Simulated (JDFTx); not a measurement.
# TiPd (Pm-3m) in JDFTx: equation of state

How stiff is TiPd in PBE, and what volume does it want? The cell is scaled to several volumes.

All numbers are computed with JDFTx 1.7.0 (patched build); they aren't measurements. Logs are shortened: lines on timing, memory, paths and dates and some standing lists are left out, and cuts for length are marked. The log counts tension as positive stress, the text compression.

### Step 1. The structure

The structure is cubic, space group Pm-3m (No. 221). The conventional cell has a = 3.180 Å, b = 3.180 Å, c = 3.180 Å, α = 90.00°, β = 90.00°, γ = 90.00°. Pd (site symmetry m-3m) has 8 Ti at 2.75 Å as nearest neighbours. Around Ti (site symmetry m-3m) lie 8 Pd at 2.75 Å.

### Step 2. Equation of state, PBE, 15.11 Å³/atom (volume scaled by 0.94)

Contents of TiPd.in:

```
lattice \
    5.8866552858     0.0000000000     0.0000000000 \
    0.0000000000     5.8866552858     0.0000000000 \
    0.0000000000     0.0000000000     5.8866552858
coords-type Lattice
ion Pd     0.0000000000     0.0000000000     0.0000000000 1
ion Ti     0.5000000000     0.5000000000     0.5000000000 1

ion-species pseudo/Pd.upf
ion-species pseudo/Ti.upf
elec-cutoff 42 336
elec-ex-corr gga-PBE
kpoint-folding 8 8 8
elec-smearing Fermi 0.0018374661
elec-n-bands 22
electronic-SCF nIterations 100 energyDiffThreshold 1e-09
electronic-minimize nIterations 30 energyDiffThreshold 1e-7
forces-output-coords Cartesian

dump-name run.$VAR
dump End Ecomponents EigStats BandEigs Kpoints Forces Stress
```

Potentials or basis: PseudoDojo-SR-PBE-0.5-standard with smoothed tails.

Command:

```bash
jdftx -c 1 -i TiPd.in -o TiPd.out
```

The log of the run:

```text
*************** JDFTx 1.7.0 (patched build) ***************

Input parsed successfully to the following command list (including defaults):
[... the input with its defaults ...]

---------- Setting up symmetries ----------

Found 48 point-group symmetries of the bravais lattice
Found 48 space-group symmetries with basis
Applied RMS atom displacement 0 bohrs to make symmetries exact.

---------- Initializing the Grid ----------
R =
[      5.88666            0            0  ]
[            0      5.88666            0  ]
[            0            0      5.88666  ]
unit cell volume = 203.989
G =
[    1.06736          0          0  ]
[          0    1.06736          0  ]
[          0          0    1.06736  ]
Minimum fftbox size, Smin = [  52  52  52  ]
Chosen fftbox size, S = [  54  54  54  ]

---------- Initializing tighter grid for wavefunction operations ----------
R =
[      5.88666            0            0  ]
[            0      5.88666            0  ]
[            0            0      5.88666  ]
unit cell volume = 203.989
G =
[    1.06736          0          0  ]
[          0    1.06736          0  ]
[          0          0    1.06736  ]
Minimum fftbox size, Smin = [  36  36  36  ]
Chosen fftbox size, S = [  36  36  36  ]

---------- Exchange Correlation functional ----------
Initalized PBE GGA exchange.
Initalized PBE GGA correlation.

---------- Setting up pseudopotentials ----------
Width of ionic core gaussian charges (only for fluid interactions / plotting) set to 0

Reading pseudopotential file 'pseudo/Pd.upf':
  'Pd' pseudopotential, 'PBE' functional
  Generated using ONCVPSP code by D. R. Hamann
  18 valence electrons, 3 orbitals, 6 projectors, 1001 radial grid points, with lMax = 2
    4S    l: 0   occupation:  2.0   eigenvalue: -3.135885
    4P    l: 1   occupation:  6.0   eigenvalue: -1.881528
    4D    l: 2   occupation: 10.0   eigenvalue: -0.148752
  Core radius for overlap checks: 1.48 bohrs.

Reading pseudopotential file 'pseudo/Ti.upf':
  'Ti' pseudopotential, 'PBE' functional
  Generated using ONCVPSP code by D. R. Hamann
  12 valence electrons, 4 orbitals, 6 projectors, 1001 radial grid points, with lMax = 2
    3S    l: 0   occupation:  2.0   eigenvalue: -2.301740
    3P    l: 1   occupation:  6.0   eigenvalue: -1.428110
    3D    l: 2   occupation:  2.0   eigenvalue: -0.156511
    4S    l: 0   occupation:  2.0   eigenvalue: -0.164159
  Core radius for overlap checks: 1.61 bohrs.

Initialized 2 species with 2 total atoms.

Folded 1 k-points by 8x8x8 to 512 k-points.

---------- Setting up k-points, bands, fillings ----------
Reduced to 35 k-points under symmetry.
Computing the number of bands and number of electrons
Calculating initial fillings.
nElectrons:  30.000000   nBands: 22   nStates: 35

----- Setting up reduced wavefunction bases (one per k-point) -----
average nbasis = 2652.049 , ideal nbasis = 2652.001

---------- Setting up ewald sum ----------
Optimum gaussian width for ewald sums = 2.092218 bohr.
Real space sum over 1331 unit cells with max indices [  5  5  5  ]
Reciprocal space sum over 2197 terms with max indices [  6  6  6  ]

---------- Allocating electronic variables ----------
Initializing wave functions:  linear combination of atomic orbitals
Note: number of bands (22) exceeds available atomic orbitals (19)
Pd pseudo-atom occupations:   s ( 2 )  p ( 6 )  d ( 10 )
Ti pseudo-atom occupations:   s ( 2 2 )  p ( 6 )  d ( 2 )
	FillingsUpdate:  mu: +0.911750413  nElectrons: 30.000000
LCAOMinimize: Iter:   0  F: -184.9850825148580213  |grad|_K:  5.875e-02  alpha:  1.000e+00
	FillingsUpdate:  mu: +0.794527167  nElectrons: 30.000000
LCAOMinimize: Iter:   1  F: -185.7672181015751391  |grad|_K:  1.077e-02  alpha:  4.996e-01  linmin:  1.199e-01  cgtest: -5.119e+00
LCAOMinimize: 	Wrong curvature in test step, increasing alphaT to 1.498733e+00.
[... 44 lines of inner loops ...]
LCAOMinimize: Iter:  17  F: -186.5860881655842718  |grad|_K:  2.720e-06  alpha:  6.570e-01  linmin: -8.775e-04  cgtest:  1.846e-01
	FillingsUpdate:  mu: +0.720723569  nElectrons: 30.000000
LCAOMinimize: Iter:  18  F: -186.5860881869131163  |grad|_K:  1.441e-06  alpha:  3.402e-01  linmin: -6.079e-05  cgtest:  2.472e-04
LCAOMinimize: Converged (|Delta F|<1.000000e-06 for 2 iters).

-------- Electronic minimization -----------
Will mix electronic density at each iteration.
	FillingsUpdate:  mu: +0.720723569  nElectrons: 30.000000
	FillingsUpdate:  mu: +0.698939884  nElectrons: 30.000000
SCF: Cycle:  0   F: -186.640608197404077   dF: -5.452e-02   |Residual|: 1.691e-01   |deigs|: 5.749e-02
	FillingsUpdate:  mu: +0.673028105  nElectrons: 30.000000
SCF: Cycle:  1   F: -186.619917996886073   dF: +2.069e-02   |Residual|: 1.642e-01   |deigs|: 4.503e-02
	FillingsUpdate:  mu: +0.675607187  nElectrons: 30.000000
SCF: Cycle:  2   F: -186.691448993276794   dF: -7.153e-02   |Residual|: 5.852e-02   |deigs|: 2.453e-02
	FillingsUpdate:  mu: +0.672673169  nElectrons: 30.000000
SCF: Cycle:  3   F: -186.699373580262801   dF: -7.925e-03   |Residual|: 1.340e-02   |deigs|: 6.835e-03
	FillingsUpdate:  mu: +0.672377304  nElectrons: 30.000000
SCF: Cycle:  4   F: -186.699395521150592   dF: -2.194e-05   |Residual|: 4.924e-03   |deigs|: 1.125e-03
	FillingsUpdate:  mu: +0.672055081  nElectrons: 30.000000
SCF: Cycle:  5   F: -186.699440270145971   dF: -4.475e-05   |Residual|: 2.115e-03   |deigs|: 9.614e-04
	FillingsUpdate:  mu: +0.672224971  nElectrons: 30.000000
SCF: Cycle:  6   F: -186.699447996280242   dF: -7.726e-06   |Residual|: 7.394e-04   |deigs|: 2.865e-04
	FillingsUpdate:  mu: +0.672210650  nElectrons: 30.000000
SCF: Cycle:  7   F: -186.699449086387176   dF: -1.090e-06   |Residual|: 2.671e-04   |deigs|: 1.123e-04
	FillingsUpdate:  mu: +0.672215890  nElectrons: 30.000000
SCF: Cycle:  8   F: -186.699449266671394   dF: -1.803e-07   |Residual|: 3.810e-05   |deigs|: 4.032e-05
	FillingsUpdate:  mu: +0.672215329  nElectrons: 30.000000
SCF: Cycle:  9   F: -186.699449280109093   dF: -1.344e-08   |Residual|: 1.145e-05   |deigs|: 6.101e-06
	FillingsUpdate:  mu: +0.672218512  nElectrons: 30.000000
SCF: Cycle: 10   F: -186.699449282670514   dF: -2.561e-09   |Residual|: 1.909e-05   |deigs|: 1.487e-05
	FillingsUpdate:  mu: +0.672217522  nElectrons: 30.000000
SCF: Cycle: 11   F: -186.699449283887049   dF: -1.217e-09   |Residual|: 5.405e-06   |deigs|: 9.772e-06
	FillingsUpdate:  mu: +0.672218102  nElectrons: 30.000000
SCF: Cycle: 12   F: -186.699449284053969   dF: -1.669e-10   |Residual|: 2.853e-06   |deigs|: 4.042e-06
	FillingsUpdate:  mu: +0.672217814  nElectrons: 30.000000
SCF: Cycle: 13   F: -186.699449284076877   dF: -2.291e-11   |Residual|: 1.995e-06   |deigs|: 8.252e-06
SCF: Converged (|Delta E|<1.000000e-09 for 2 iters).

Setting wave functions to eigenvectors of Hamiltonian

# Stress tensor in Cartesian coordinates [Eh/a0^3]:
[ -0.000346154            0            0  ]
[            0 -0.000346154            0  ]
[            0            0 -0.000346154  ]

# Ionic positions in lattice coordinates:
ion Pd   0.000000000000000   0.000000000000000   0.000000000000000 1
ion Ti   0.500000000000000   0.500000000000000   0.500000000000000 1

# Forces in Cartesian coordinates:
force Pd  -0.000000000000000  -0.000000000000000   0.000000000000000 1
force Ti   0.000000000000000  -0.000000000000000   0.000000000000000 1

# Energy components:
   Eewald =     -142.2107697972232643
       EH =       39.2553075918859165
     Eloc =     -132.8499694398203133
      Enl =        1.9620700968471605
      Exc =      -29.9246963567324435
 Exc_core =        8.1772678625686268
       KE =       68.8923987021736650
-------------------------------------
     Etot =     -186.6983913403006738
       TS =        0.0010579437761897
-------------------------------------
        F =     -186.6994492840768771

IonicMinimize: Iter:   0  F: -186.699449284076877  |grad|_K:  7.557e-43
IonicMinimize: Converged (|grad|_K<1.000000e-04).

#--- Lowdin population analysis ---
# oxidation-state Pd +0.788
# oxidation-state Ti -0.238

Dumping 'run.eigStats' ...
	eMin: -2.462273 at state 0 ( [ +0.000000 +0.000000 +0.000000 ] spin 0 )
	HOMO: +0.672064 at state 6 ( [ +0.000000 +0.125000 +0.250000 ] spin 0 )
	mu  : +0.672218
	LUMO: +0.674640 at state 12 ( [ +0.000000 +0.375000 +0.375000 ] spin 0 )
	eMax: +1.234048 at state 4 ( [ +0.000000 +0.000000 +0.500000 ] spin 0 )
	HOMO-LUMO gap: +0.002576
	Optical gap  : +0.008921 at state 26 ( [ +0.250000 +0.250000 +0.375000 ] spin 0 )
Done!
```

Wall time 1.9 min (1 thread of Arm Neoverse V1, shared host); peak memory 0.13 GiB.

What came out:

- Free energy: -5080.3508 eV
- Pressure: 10.2 GPa
- Band gap on the k mesh: none (metal or under the smearing width)

Caveat: this set's palladium file may shift the pressure by some GPa.

### Step 3. Equation of state, PBE, 15.44 Å³/atom (volume scaled by 0.96)

Changes to TiPd.in since step 2:

```diff
@@ -1,5 +1,5 @@
 lattice \
-    5.8866552858     0.0000000000     0.0000000000 \
-    0.0000000000     5.8866552858     0.0000000000 \
-    0.0000000000     0.0000000000     5.8866552858
+    5.9281119706     0.0000000000     0.0000000000 \
+    0.0000000000     5.9281119706     0.0000000000 \
+    0.0000000000     0.0000000000     5.9281119706
 coords-type Lattice
```

Potentials or basis: PseudoDojo-SR-PBE-0.5-standard with smoothed tails.

Command:

```bash
jdftx -c 1 -i TiPd.in -o TiPd.out
```

It took 2.1 min on 1 thread of Arm Neoverse V1, shared host; peak memory 0.12 GiB.

Results (log left out):

```yaml
Free_energy: -5080.3836 eV
Pressure: 6.2 GPa
Band_gap_on_the_k_mesh: none (metal or under the smearing width)
```

Caveat: this set's palladium file may shift the pressure by some GPa.

### Step 4. Equation of state, PBE, 15.76 Å³/atom (volume scaled by 0.98)

Changes to TiPd.in since step 3:

```diff
@@ -1,5 +1,5 @@
 lattice \
-    5.9281119706     0.0000000000     0.0000000000 \
-    0.0000000000     5.9281119706     0.0000000000 \
-    0.0000000000     0.0000000000     5.9281119706
+    5.9689967934     0.0000000000     0.0000000000 \
+    0.0000000000     5.9689967934     0.0000000000 \
+    0.0000000000     0.0000000000     5.9689967934
 coords-type Lattice
```

Command:

```bash
jdftx -c 1 -i TiPd.in -o TiPd.out
```

Run time: 2 min. Hardware: 1 thread of Arm Neoverse V1, shared host; peak memory 0.13 GiB.

It converged, with:

```yaml
Free_energy: -5080.4013 eV
Pressure: 2.7 GPa
Band_gap_on_the_k_mesh: none (metal or under the smearing width)
```

Caveat: this set's palladium file may shift the pressure by some GPa.

### Step 5. Equation of state, PBE, 16.08 Å³/atom

Changes to TiPd.in since step 4:

```diff
@@ -1,5 +1,5 @@
 lattice \
-    5.9689967934     0.0000000000     0.0000000000 \
-    0.0000000000     5.9689967934     0.0000000000 \
-    0.0000000000     0.0000000000     5.9689967934
+    6.0093290763     0.0000000000     0.0000000000 \
+    0.0000000000     6.0093290763     0.0000000000 \
+    0.0000000000     0.0000000000     6.0093290763
 coords-type Lattice
```

Command:

```bash
jdftx -c 1 -i TiPd.in -o TiPd.out
```

It took 2.6 min on 1 thread of Arm Neoverse V1, shared host; peak memory 0.14 GiB.

It converged, with:

```yaml
Free_energy: -5080.4055 eV
Pressure: -0.5 GPa
Band_gap_on_the_k_mesh: none (metal or under the smearing width)
```

Caveat: this set's palladium file may shift the pressure by some GPa.

### Step 6. Equation of state, PBE, 16.40 Å³/atom (volume scaled by 1.02)

Changes to TiPd.in since step 5:

```diff
@@ -1,5 +1,5 @@
 lattice \
-    6.0093290763     0.0000000000     0.0000000000 \
-    0.0000000000     6.0093290763     0.0000000000 \
-    0.0000000000     0.0000000000     6.0093290763
+    6.0491271174     0.0000000000     0.0000000000 \
+    0.0000000000     6.0491271174     0.0000000000 \
+    0.0000000000     0.0000000000     6.0491271174
 coords-type Lattice
```

Potentials or basis: PseudoDojo-SR-PBE-0.5-standard with smoothed tails.

Command:

```bash
jdftx -c 1 -i TiPd.in -o TiPd.out
```

It took 2 min on 1 thread of Arm Neoverse V1, shared host; peak memory 0.14 GiB.

It converged, with:

```yaml
Free_energy: -5080.3976 eV
Pressure: -3.4 GPa
Band_gap_on_the_k_mesh: none (metal or under the smearing width)
```

Caveat: this set's palladium file may shift the pressure by some GPa.

### Step 7. Equation of state, PBE, 16.72 Å³/atom (volume scaled by 1.04)

Changes to TiPd.in since step 6:

```diff
@@ -1,5 +1,5 @@
 lattice \
-    6.0491271174     0.0000000000     0.0000000000 \
-    0.0000000000     6.0491271174     0.0000000000 \
-    0.0000000000     0.0000000000     6.0491271174
+    6.0884082642     0.0000000000     0.0000000000 \
+    0.0000000000     6.0884082642     0.0000000000 \
+    0.0000000000     0.0000000000     6.0884082642
 coords-type Lattice
```

Command:

```bash
jdftx -c 1 -i TiPd.in -o TiPd.out
```

Run time: 2.2 min. Hardware: 1 thread of Arm Neoverse V1, shared host; peak memory 0.14 GiB.

It converged, with:

- Free energy: -5080.3788 eV
- Pressure: -5.9 GPa
- Band gap on the k mesh: none (metal or under the smearing width)

Caveat: this set's palladium file may shift the pressure by some GPa.

### Step 8. Equation of state, PBE, 17.04 Å³/atom (volume scaled by 1.06)

Changes to TiPd.in since step 7:

```diff
@@ -1,5 +1,5 @@
 lattice \
-    6.0884082642     0.0000000000     0.0000000000 \
-    0.0000000000     6.0884082642     0.0000000000 \
-    0.0000000000     0.0000000000     6.0884082642
+    6.1271889804     0.0000000000     0.0000000000 \
+    0.0000000000     6.1271889804     0.0000000000 \
+    0.0000000000     0.0000000000     6.1271889804
 coords-type Lattice
```

Potentials or basis: PseudoDojo-SR-PBE-0.5-standard with smoothed tails.

Command:

```bash
jdftx -c 1 -i TiPd.in -o TiPd.out
```

The log of the run:

```text
*************** JDFTx 1.7.0 (patched build) ***************

Input parsed successfully to the following command list (including defaults):
[... the input with its defaults ...]

---------- Setting up symmetries ----------

Found 48 point-group symmetries of the bravais lattice
Found 48 space-group symmetries with basis
Applied RMS atom displacement 0 bohrs to make symmetries exact.

---------- Initializing the Grid ----------
R =
[      6.12719            0            0  ]
[            0      6.12719            0  ]
[            0            0      6.12719  ]
unit cell volume = 230.03
G =
[    1.02546          0          0  ]
[          0    1.02546          0  ]
[          0          0    1.02546  ]
Minimum fftbox size, Smin = [  52  52  52  ]
Chosen fftbox size, S = [  54  54  54  ]

---------- Initializing tighter grid for wavefunction operations ----------
R =
[      6.12719            0            0  ]
[            0      6.12719            0  ]
[            0            0      6.12719  ]
unit cell volume = 230.03
G =
[    1.02546          0          0  ]
[... 97 lines left out ...]

Setting wave functions to eigenvectors of Hamiltonian

# Stress tensor in Cartesian coordinates [Eh/a0^3]:
[  0.000278235            0            0  ]
[            0  0.000278235            0  ]
[            0            0  0.000278235  ]

# Ionic positions in lattice coordinates:
ion Pd   0.000000000000000   0.000000000000000   0.000000000000000 1
ion Ti   0.500000000000000   0.500000000000000   0.500000000000000 1

# Forces in Cartesian coordinates:
force Pd   0.000000000000000  -0.000000000000000   0.000000000000000 1
force Ti   0.000000000000000  -0.000000000000000   0.000000000000000 1

# Energy components:
   Eewald =     -136.6280332469638950
       EH =       42.2828053412944058
     Eloc =     -141.3233330435427035
      Enl =        1.9321880924211476
      Exc =      -29.8344408475412877
 Exc_core =        8.1772683467791953
       KE =       68.6952188779728914
-------------------------------------
     Etot =     -186.6983264795802029
       TS =        0.0011093403185000
-------------------------------------
        F =     -186.6994358198986959

IonicMinimize: Iter:   0  F: -186.699435819898696  |grad|_K:  6.447e-50
IonicMinimize: Converged (|grad|_K<1.000000e-04).

#--- Lowdin population analysis ---
# oxidation-state Pd +0.755
# oxidation-state Ti -0.159

Dumping 'run.eigStats' ...
	eMin: -2.541308 at state 0 ( [ +0.000000 +0.000000 +0.000000 ] spin 0 )
	HOMO: +0.577036 at state 26 ( [ +0.250000 +0.250000 +0.375000 ] spin 0 )
	mu  : +0.578087
	LUMO: +0.579629 at state 12 ( [ +0.000000 +0.375000 +0.375000 ] spin 0 )
	eMax: +1.089754 at state 4 ( [ +0.000000 +0.000000 +0.500000 ] spin 0 )
	HOMO-LUMO gap: +0.002592
	Optical gap  : +0.008544 at state 26 ( [ +0.250000 +0.250000 +0.375000 ] spin 0 )
Done!
```

Wall time 2.1 min (1 thread of Arm Neoverse V1, shared host); peak memory 0.13 GiB.

What came out:

| Property | Result |
| --- | --- |
| Free energy | -5080.3505 eV |
| Pressure | -8.2 GPa |
| Band gap on the k mesh | none (metal or under the smearing width) |

Caveat: this set's palladium file may shift the pressure by some GPa.

### Step 9. Equation of state, PBE

Potentials or basis: PseudoDojo-SR-PBE-0.5-standard with smoothed tails.

No new run: the results of the series are fitted here.

Results:

- Equilibrium volume: 16.02 Å³/atom
- Bulk modulus: 153 GPa
- Pressure derivative of the bulk modulus: 4.6

Energy against volume, from the lowest point:
```csv
volume (Å³/atom),energy (meV/atom)
15.114,27.32
15.436,10.93
15.757,2.09
16.079,0.00
16.400,3.96
16.722,13.31
17.043,27.51
```

Caveat: this set's palladium file may shift the pressure by some GPa.
